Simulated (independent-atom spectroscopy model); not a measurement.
Microprobe k-ratios of Na₂CN₂

Material: Na₂CN₂, density 2.241 g/cm³ (from a DFT-relaxed cell). k-ratios are calculated against notional pure-element standards by Monte Carlo with 8000 tracks; absorption is included, secondary fluorescence is not, and H to Be give no line. Absorption of lines under 1 keV comes from tables that are poor there, so their k-ratios are uncertain by tens of per cent; lines near an edge of the matrix are ill-defined too.

Beam 20 keV at normal incidence, take-off angle 52.5°.

```tsv
line	mass share (%)	k-ratio	k / mass fraction	escaping fraction	mean depth (nm)
Na Kα	53.5	0.350	0.65	0.54	1600
C Kα	14.0	0.0412	0.30	0.09	1700
N Kα	32.6	0.0904	0.28	0.13	1600
```

Run: 0.75 s of CPU time on 1 thread of Intel(R) Xeon(R) Processor @ 2.60GHz (shared host), peak memory 0.87 GiB. The time includes the standards where they had not yet been cached.
